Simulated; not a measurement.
## YbP under changes of volume

One of the cells (21.387 Å³/atom); the others are scaled copies at fixed shape and fractional positions:

```
Yb P
1.0
     0.00000    2.77575    2.77575
     2.77575    0.00000    2.77575
     2.77575    2.77575    0.00000
Yb P
1 1
Direct
  0.50000 0.50000 0.50000
  0.00000 0.00000 0.00000
```

```yaml
Program: an electronic-structure code
Functional: BHLYP
Potentials_or_basis: built-in PAW
Cutoff: "420 eV (not typed: the program's choice for these potentials)"
k_mesh: 4 × 4 × 4
Occupations: fermi-dirac, width 0.05 eV
Spin: collinear spin, ferromagnetic start
Starting_moments: "[1.0, 0.0] μB"
```

| volume (Å³/atom) | energy over the lowest point (meV/atom) | pressure (GPa) |
| --- | --- | --- |
| 20.103 | ? | ? |
| 20.531 | 147.73 | 16.0 |
| 20.959 | 107.92 | 13.8 |
| 21.387 | 73.67 | 11.8 |
| 21.814 | 44.57 | 10.0 |
| 22.242 | 20.16 | 8.3 |
| 22.670 | 0.00 | 6.8 |

Task: What does the run at 20.103 Å³/atom give?

Result: Energy over the lowest point 193.78 meV/atom; pressure 18.5 GPa.

Worked out: A Birch-Murnaghan fit of order 3 (a polynomial in V^(-2/3)) to the other rows has no minimum within the range. It gives 193.62 meV/atom at 20.103 Å³/atom, against the run's 193.78, and -dE/dV = 18.4 GPa, against 18.5.

Energies are extrapolated to zero smearing.

Caveats: all runs use coarse meshes; the magnetic or orbital state may not be the lowest; the PAW data sets come from PBE, with cores solved anew for the run's functional, which leaves a small shift of forces and pressure; the thresholds are loose for stress.

Time and hardware: 7 timed runs behind this (BHLYP single point; inputs of 2 atoms) took 26 to 36 s of wall time each (median 29 s), on 2 threads of AMD EPYC 7B13 (Zen 3). Launch command: `dft run input.yaml --threads 2 --pin off --max-ram 5632MiB --backend cpu --events-out ev --progress --plain --runs-dir out`. The hosts were shared, and the program was a development build.
